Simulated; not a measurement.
**YbPd: energy and pressure over a range of volumes**

Aim: scale the cell of YbPd up and down at fixed shape and fractional positions, and get the equilibrium volume and bulk modulus with LAPW, PAW and all-electron datasets made for the crystal.

Program: an electronic-structure code. Level of theory: DFT PBE, scalar-relativistic. These are calculated values, not measurements.

## (1) The system as given

Symmetry: Pm-3m, No. 221, cubic system. Conventional cell: a = 3.447 Å, b = 3.447 Å, c = 3.447 Å, α = 90.00°, β = 90.00°, γ = 90.00°. Yb (site symmetry m-3m) is surrounded by 8 Pd at 2.99 Å. Around Pd (site symmetry m-3m) lie 8 Yb at 2.99 Å.

As a file:

```
Yb Pd
1.0
     3.44700    0.00000    0.00000
     0.00000    3.44700    0.00000
     0.00000    0.00000    3.44700
Yb Pd
1 1
Direct
  0.50000 0.50000 0.50000
  0.00000 0.00000 0.00000
```

The cell is a deposited one (Crystallography Open Database entry 1523885); the temperature and pressure of the measurement aren't taken into account, and nothing was relaxed.

Atoms are numbered in the order of the input: Yb1, Pd2.

## (2) Volume × 0.9405, LAPW

Input file input.yaml:

```yaml
crystal:
  lattice:
    - [3.3772319045, 0.0, 0.0]
    - [0.0, 3.3772319045, 0.0]
    - [0.0, 0.0, 3.3772319045]
  atoms:
    - { symbol: Yb, position: [0.5, 0.5, 0.5] }
    - { symbol: Pd, position: [0.0, 0.0, 0.0] }
kpoints:
  mp_grid: { grid: [11, 11, 11] }
scf:
  occupations: { method: fermi_dirac, width: 0.03 }
hamiltonian:
  xc: pbe
  pseudopotentials: { kind: all_electron, lapw: { basis_error: 0.001 } }
output:
  forces: true
  stress: true
  eigenvalues: true
```

What it wrote, shortened:

```text
LAPW: plane waves up to 8.464 Å⁻¹, error target 1.0e-3 eV per atom; small_component_spin mean_spin; Pd in spheres of 1.361 Å, 28 of its electrons in bands, Dirac shells []; Yb in spheres of 1.563 Å, 34 of its electrons in bands, Dirac shells []
[...]
Pseudopotentials: kind: all_electron
Pseudopotential: Yb, LAPW, valence charge 34, Koelling and Harmon's equation, gaussian nucleus
Pseudopotential: Pd, LAPW, valence charge 28, Koelling and Harmon's equation, gaussian nucleus
Functional definition: PBE
[...]
Crystal: 2 atoms, lattice volume = 38.520 Å³
Basis set: ecut = 272.96111916118224 eV, 389 PW (Γ), exchange–correlation at level 2
Bands: 38, of which v1, the nominal top of the filled ones, is band 31 counted from 1 (30 counted from 0)
Symmetry: 48 space group operations
Space group: Pm-3m (ITA 221), of the structure as read, at distance tolerance 3.4e-5 Å
k-points: 56 of 1331
[...]
SCF iter   1: F=—  HF=-519854.777919 eV  |F-HF|=—  |Δ(HF+E_count)|=         —  Δρ=5.94e-2  dr2=9.80e-1  ethr=1.58e-3  ⟨swp⟩=2.0  Hψ=13223  notcnv=0
[...]
the basis was enlarged: its passes take 192.2 KiB over the memory plan, 1 of 1 planned eigensolver slots
[...]
SCF iter  15: F=-519851.208044 eV  HF=-519851.208044 eV  |F-HF|=2.97e-8  |Δ(HF+E_count)|=   2.11e-8  Δρ=5.20e-6  dr2=1.93e-8  ethr=1.79e-10  ⟨swp⟩=2.0  Hψ=6285  notcnv=0
[...]
SCF converged after 15 iterations
Free energy (F): -519851.208044 eV
[...]
E sigma→0 (E₀):  -519851.203104 eV
Entropy (-TS):   -0.009880 eV (-4.940 meV/atom)
Fermi energy:    19.830698 eV
[...]
--- Forces (eV/Å), atoms counted from 1 ---
  atom   1  Yb    -0.00000000    -0.00000000    -0.00000000
  atom   2  Pd    -0.00000000     0.00000000     0.00000000
[...]
--- Stress (GPa, compression-positive) ---
        9.701569       0.000000       0.000000
        0.000000       9.701569       0.000000
        0.000000       0.000000       9.701569
  P = ⅓ Tr σ = 9.7016 GPa (97.016 kbar)
--- Band table (eV; the first three rows and the last of 56) ---
[...]
```

It took 22 s on 1 thread, shared host.

Read from it: pressure 9.70 GPa; no gap.

## (3) Volume × 0.9405, PAW

Changes to input.yaml since step 2:

```diff
@@ -14,3 +14,3 @@
   xc: pbe
-  pseudopotentials: { kind: all_electron, lapw: { basis_error: 0.001 } }
+  pseudopotentials: { kind: paw }
 output:
@@ -19 +19,2 @@
   eigenvalues: true
+  efg: { contact_densities: true }
```

What it wrote, shortened:

```text
Pd, Yb: output.efg is read without spin–orbit coupling, which moves field gradients at and beside such atoms by some per cent and up to a factor of two; PAW files take it under magnetization.noncollinear and magnetization.spin_orbit
[...]
Pseudopotentials: kind: paw
Pseudopotential: Yb, paw, valence charge 24, recommended cutoff 420 eV (normal)
Pseudopotential: Pd, paw, valence charge 18, recommended cutoff 420 eV (normal)
[... 1 set-up line as earlier in the session ...]
[...]
Crystal: 2 atoms, lattice volume = 38.520 Å³
Basis set: ecut = 420 eV, 739 PW (Γ), exchange–correlation on 48×48×48 points (8 copies of the dense FFT grid, shifted against one another)
Bands: 26, of which v1, the nominal top of the filled ones, is band 21 counted from 1 (20 counted from 0)
[... 2 set-up lines as earlier in the session ...]
k-points: 56 of 1331
[...]
Free energy (F): -20769.248642 eV
[...]
E sigma→0 (E₀):  -20769.243701 eV
Entropy (-TS):   -0.009882 eV (-4.941 meV/atom)
Fermi energy:    18.068062 eV
[...]
--- Forces (eV/Å), atoms counted from 1 ---
  atom   1  Yb     0.00000000     0.00000000     0.00000000
  atom   2  Pd    -0.00000000     0.00000000     0.00000000
[...]
--- Stress (GPa, compression-positive) ---
        9.703856      -0.000000       0.000000
       -0.000000       9.703856       0.000000
        0.000000       0.000000       9.703856
  P = ⅓ Tr σ = 9.7039 GPa (97.039 kbar)
--- PAW observables at the nuclei: V_zz in 10²¹ V/m², potentials from the cell's mean, atoms counted from 1 ---
  atom   1  Yb V_zz =    +0.000000   η = 0.0000   by run symmetry: forbidden
            electrostatic potential = -13566.960020 V   contact ρ = 6429062.650458 e/Å³
  atom   2  Pd V_zz =    -0.000000   η = 0.0000   by run symmetry: forbidden
            electrostatic potential = -7253.548454 V   contact ρ = 865694.401916 e/Å³
--- Band table (eV; the first three rows and the last of 56) ---
[... band rows left out ...]
[...]
```

Wall time 4.2 s (1 thread, shared host).

Result: pressure 9.70 GPa; no gap.

## (4) Volume × 0.9405, crystal datasets

Changes to input.yaml since step 3:

```diff
@@ -14,3 +14,3 @@
   xc: pbe
-  pseudopotentials: { kind: paw }
+  pseudopotentials: { kind: all_electron, datasets: crystal }
 output:
```

What it wrote, shortened:

```text
[...]
Pd, Yb: output.efg is read without spin–orbit coupling, which moves field gradients at and beside such atoms by some per cent and up to a factor of two; PAW files take it under magnetization.noncollinear and magnetization.spin_orbit
[...]
[... 1 set-up line as earlier in the session ...]
Pseudopotential: Yb, paw, valence charge 24, recommended cutoff 300 eV (normal), Koelling and Harmon's equation, gaussian nucleus
Pseudopotential: Pd, paw, valence charge 18, recommended cutoff 300 eV (normal), Koelling and Harmon's equation, gaussian nucleus
[... 1 set-up line as earlier in the session ...]
[...]
Crystal: 2 atoms, lattice volume = 38.520 Å³
Basis set: ecut = 300 eV, 461 PW (Γ), exchange–correlation on 48×48×48 points (8 copies of the dense FFT grid, shifted against one another)
Bands: 26, of which v1, the nominal top of the filled ones, is band 21 counted from 1 (20 counted from 0)
[...]
Fermi energy:    19.830769 eV
[...]
  The terms above E_closure are by the made datasets' own strengths, without shells solved beside the bands.
--- Forces (eV/Å), atoms counted from 1 ---
  atom   1  Yb     0.00000000    -0.00000000     0.00000000
  atom   2  Pd    -0.00000000     0.00000000     0.00000000
[...]
--- Stress (GPa, compression-positive) ---
        9.702633       0.000000       0.000000
       -0.000000       9.702633       0.000000
        0.000000       0.000000       9.702633
  P = ⅓ Tr σ = 9.7026 GPa (97.026 kbar)
--- PAW observables at the nuclei: V_zz in 10²¹ V/m², potentials from the cell's mean, atoms counted from 1 ---
  atom   1  Yb V_zz =    +0.000000   η = 0.0000   by run symmetry: forbidden
            electrostatic potential = -13567.006717 V   contact ρ = 6426392.877320 e/Å³
  atom   2  Pd V_zz =    +0.000000   η = 0.0000   by run symmetry: forbidden
            electrostatic potential = -7253.646561 V   contact ρ = 865705.118320 e/Å³
--- Band table (eV; the first three rows and the last of 56) ---
[... band rows left out ...]
[...]
```

Run time: 15 s. Hardware: 1 thread, shared host.

Read from it: pressure 9.70 GPa; no gap.

## (5) Volume × 0.98, LAPW

Input file input.yaml:

```yaml
crystal:
  lattice:
    - [3.4238650747, 0.0, 0.0]
    - [0.0, 3.4238650747, 0.0]
    - [0.0, 0.0, 3.4238650747]
  atoms:
    - { symbol: Yb, position: [0.5, 0.5, 0.5] }
    - { symbol: Pd, position: [0.0, 0.0, 0.0] }
kpoints:
  mp_grid: { grid: [11, 11, 11] }
scf:
  occupations: { method: fermi_dirac, width: 0.03 }
hamiltonian:
  xc: pbe
  pseudopotentials: { kind: all_electron, lapw: { basis_error: 0.001 } }
output:
  forces: true
  stress: true
  eigenvalues: true
```

What it wrote, shortened:

```text
LAPW: plane waves up to 8.340 Å⁻¹, error target 1.0e-3 eV per atom; small_component_spin mean_spin; Pd in spheres of 1.380 Å, 28 of its electrons in bands, Dirac shells []; Yb in spheres of 1.586 Å, 34 of its electrons in bands, Dirac shells []
[...]
[... 4 set-up lines as earlier in the session ...]
[...]
Crystal: 2 atoms, lattice volume = 40.137 Å³
Basis set: ecut = 265.00183039179524 eV, 389 PW (Γ), exchange–correlation at level 2
Bands: 38, of which v1, the nominal top of the filled ones, is band 31 counted from 1 (30 counted from 0)
[... 2 set-up lines as earlier in the session ...]
k-points: 56 of 1331
[...]
SCF iter   1: F=—  HF=-519854.771829 eV  |F-HF|=—  |Δ(HF+E_count)|=         —  Δρ=5.68e-2  dr2=9.73e-1  ethr=1.57e-3  ⟨swp⟩=2.0  Hψ=13222  notcnv=0
[...]
the basis was enlarged: its passes take 206.2 KiB over the memory plan, 1 of 1 planned eigensolver slots
[...]
SCF iter  14: F=-519851.283937 eV  HF=-519851.283937 eV  |F-HF|=4.88e-8  |Δ(HF+E_count)|=   2.86e-7  Δρ=6.02e-6  dr2=3.19e-8  ethr=1.71e-9  ⟨swp⟩=2.0  Hψ=6284  notcnv=0
[...]
SCF converged after 14 iterations
Free energy (F): -519851.283937 eV
[...]
E sigma→0 (E₀):  -519851.277553 eV
Entropy (-TS):   -0.012767 eV (-6.384 meV/atom)
Fermi energy:    18.877984 eV
[...]
--- Forces (eV/Å), atoms counted from 1 ---
  atom   1  Yb    -0.00000000     0.00000000    -0.00000000
  atom   2  Pd    -0.00000000     0.00000000     0.00000000
[...]
--- Stress (GPa, compression-positive) ---
        5.485048       0.000000       0.000000
        0.000000       5.485048       0.000000
        0.000000       0.000000       5.485048
  P = ⅓ Tr σ = 5.4850 GPa (54.850 kbar)
--- Band table (eV; the first three rows and the last of 56) ---
[...]
```

Wall time 20 s (1 thread, shared host).

This run gives: pressure 5.49 GPa; no gap.

## (6) Volume × 0.98, PAW

Changes to input.yaml since step 5:

```diff
@@ -14,3 +14,3 @@
   xc: pbe
-  pseudopotentials: { kind: all_electron, lapw: { basis_error: 0.001 } }
+  pseudopotentials: { kind: paw }
 output:
@@ -19 +19,2 @@
   eigenvalues: true
+  efg: { contact_densities: true }
```

What it wrote, shortened:

```text
Pd, Yb: output.efg is read without spin–orbit coupling, which moves field gradients at and beside such atoms by some per cent and up to a factor of two; PAW files take it under magnetization.noncollinear and magnetization.spin_orbit
[...]
[... 4 set-up lines as earlier in the session ...]
[...]
Crystal: 2 atoms, lattice volume = 40.137 Å³
Basis set: ecut = 420 eV, 751 PW (Γ), exchange–correlation on 48×48×48 points (8 copies of the dense FFT grid, shifted against one another)
Bands: 26, of which v1, the nominal top of the filled ones, is band 21 counted from 1 (20 counted from 0)
[... 2 set-up lines as earlier in the session ...]
k-points: 56 of 1331
[...]
Free energy (F): -20769.324555 eV
[...]
E sigma→0 (E₀):  -20769.318169 eV
Entropy (-TS):   -0.012773 eV (-6.387 meV/atom)
Fermi energy:    17.186378 eV
[...]
--- Forces (eV/Å), atoms counted from 1 ---
  atom   1  Yb     0.00000000     0.00000000     0.00000000
  atom   2  Pd    -0.00000000     0.00000000    -0.00000000
[...]
--- Stress (GPa, compression-positive) ---
        5.486696       0.000000       0.000000
        0.000000       5.486696       0.000000
        0.000000       0.000000       5.486696
  P = ⅓ Tr σ = 5.4867 GPa (54.867 kbar)
--- PAW observables at the nuclei: V_zz in 10²¹ V/m², potentials from the cell's mean, atoms counted from 1 ---
  atom   1  Yb V_zz =    +0.000000   η = 0.0000   by run symmetry: forbidden
            electrostatic potential = -13566.020213 V   contact ρ = 6429051.375769 e/Å³
  atom   2  Pd V_zz =    +0.000000   η = 0.0000   by run symmetry: forbidden
            electrostatic potential = -7252.706107 V   contact ρ = 865690.611967 e/Å³
--- Band table (eV; the first three rows and the last of 56) ---
[... band rows left out ...]
[...]
```

It took 3.8 s on 1 thread, shared host.

This run gives: pressure 5.49 GPa; no gap.

[end of part 1 of 2]
